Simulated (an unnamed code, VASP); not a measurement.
Given: the input of a run of VASP 6.6.1 on InAs.

Contents of INCAR:

```
ALGO = Normal
EDIFF = 1E-7
ENCUT = 520
GGA = PE
ISIF = 2
ISMEAR = -1
LASPH = True
LCHARG = True
LELF = True
LREAL = False
LVHAR = True
LWAVE = False
NBANDS = 26
NELM = 80
PREC = Accurate
SIGMA = 0.05
```

The input KPOINTS:

```
k-points
0
Gamma
  7 7 4
```

POSCAR

```
InAs
1.0
    4.3113997005      0.0000000000      0.0000000000
   -2.1556998503      3.7337816665      0.0000000000
    0.0000000000      0.0000000000      7.0887855800
In As
2 2
Direct
    0.3356880000      0.6762190000      0.0020810000
    0.6780650000      0.3478020000      0.4990030000
    0.3312880000      0.6676190000      0.3709530000
    0.6646630000      0.3369330000      0.8765380000
```

Potentials or basis: VASP PAW PBE potentials, release 64 (In_d, As).

Run with:

```sh
$ cat potpaw_PBE.64/In_d/POTCAR potpaw_PBE.64/As/POTCAR > POTCAR
$ mpirun -np 1 vasp_std > vasp.out
```

Question: Translate it to the unnamed code. Potentials there: unnamed-code PAW.

Answer: As run (the cutoff follows the program's own potentials):

File input.yaml:

```yaml
crystal:
  lattice:
    - [4.3113997005, 0.0, 0.0]
    - [-2.1556998503, 3.7337816665, 0.0]
    - [0.0, 0.0, 7.08878558]
  atoms:
    - { symbol: In, position: [0.335688, 0.676219, 0.002081] }
    - { symbol: In, position: [0.678065, 0.347802, 0.499003] }
    - { symbol: As, position: [0.331288, 0.667619, 0.370953] }
    - { symbol: As, position: [0.664663, 0.336933, 0.876538] }
hamiltonian:
  xc: pbe
  pseudopotentials: { kind: paw }
kpoints:
  mp_grid: { grid: [7, 7, 4] }
scf:
  occupations: { method: fermi_dirac, width: 0.05 }
output:
  forces: true
  stress: true
  eigenvalues: true
```

Potentials or basis: unnamed-code PAW.

Run with:

```sh
$ dft run input.yaml --threads 1 --pin off --max-ram 3584MiB --backend cpu --events-out ev --progress --plain --runs-dir out
```

Both were run:

|  | VASP | unnamed code | unnamed code less VASP |
| --- | --- | --- | --- |
| gap on the k mesh at the Fermi level (eV) | 0.05 | 0.05 | 0.000 |
| least direct gap on the mesh (eV) | 0.05 | 0.05 | 0.000 |
| pressure (GPa) | 2.1 | 2.0 | -0.06 |
| largest component of the traceless stress (GPa) | 0.49 | 0.49 | -0.003 |
| rms of the force components (eV/Å) | 0.221 | 0.220 | -0.0009 |

Atom by atom the forces differ by 0.001 eV/Å (rms over components). The two sets of potentials don't hold the same shells in valence.

Caveats: spin-orbit coupling is left out, which moves the levels of the heavy elements; odd divisions of the mesh miss points on the zone boundary, where band edges often lie, so the gap on the mesh can be too wide (unnamed code).

Cost of the runs:

|  | VASP | unnamed code |
| --- | --- | --- |
| wall time | not given | 42 s |
| run on | 1 core | 1 thread |
| processor | Intel Xeon Platinum 8559C (Emerald Rapids) | Intel Xeon at 2.3 GHz |
| launch command | `mpirun -np 1 vasp_std > vasp.out` | `dft run input.yaml --threads 1 --pin off --max-ram 3584MiB --backend cpu --events-out ev --progress --plain --runs-dir out` |

Each time is that of a single run on a host shared with other jobs, which can slow it. A time includes anything else that the run computed. The unnamed code was a development build.
